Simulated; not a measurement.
Input of a run:

input.yaml

```yaml
crystal:
  lattice:
    - [5.605, 0.0, 0.0]
    - [0.0, 5.605, 0.0]
    - [0.0, 0.0, 5.605]
  atoms:
    - { symbol: Pb, position: [0.5, 0.5, 0.5] }
    - { symbol: Cs, position: [0.0, 0.0, 0.0] }
    - { symbol: Cl, position: [0.5, 0.0, 0.5] }
    - { symbol: Cl, position: [0.0, 0.5, 0.5] }
    - { symbol: Cl, position: [0.5, 0.5, 0.0] }
hamiltonian:
  xc: pbesol
  pseudopotentials: { kind: paw }
kpoints:
  mp_grid: { grid: [5, 5, 5] }
scf:
  occupations: { method: fermi_dirac, width: 0.05 }
output:
  forces: true
  stress: true
  eigenvalues: true
  write_density: true
  write_potential: true
  elf: true
  volumetric_format: npy
relax:
  f_tol: 0.01
  max_steps: 40
  cell: { stress_tol: 0.05, p_target: 20.0 }
```

Potentials or basis: built-in PAW.

Launch:

```console
$ dft run input.yaml --threads 2 --pin off --max-ram 5632MiB --backend cpu --events-out ev --progress --plain --runs-dir out
```

Question: What does it give for the relaxed cell?

Answer: a = 4.989 Å, b = 4.989 Å, c = 4.989 Å, α = 90.00°, β = 90.00°, γ = 90.00°.

Question: Estimate the space group after relaxing (to 0.05 Å).

Answer: Pm-3m (No. 221).

Question: Estimate the relaxed volume.

Answer: 24.83 Å³/atom.

Final structure:
```yaml
crystal:
  lattice:
    - [4.98867, 0.00000, 0.00000]
    - [0.00000, 4.98867, 0.00000]
    - [0.00000, 0.00000, 4.98867]
  atoms:
    - { symbol: Pb, position: [0.50000, 0.50000, 0.50000] }
    - { symbol: Cs, position: [0.00000, 0.00000, 0.00000] }
    - { symbol: Cl, position: [0.50000, 0.00000, 0.50000] }
    - { symbol: Cl, position: [0.00000, 0.50000, 0.50000] }
    - { symbol: Cl, position: [0.50000, 0.50000, 0.00000] }
```

Caveat: the volume moved by over 15 %; odd divisions of the mesh miss points on the zone boundary, where band edges often lie, so the gap on the mesh can be too wide; spin-orbit coupling is left out, which as a rule narrows the gap of such compounds by several tenths of an eV; the PAW data sets come from PBE, with cores solved anew for the run's functional, which leaves a small shift of forces and pressure.

The PBEsol cell relaxation behind this (5 atoms in its input) took 5.1 s of wall time on 2 threads of AMD EPYC 9R45 (Zen 5), with a peak memory of 0.53 GiB. The host was shared, so the time is rough. The program was a development build.
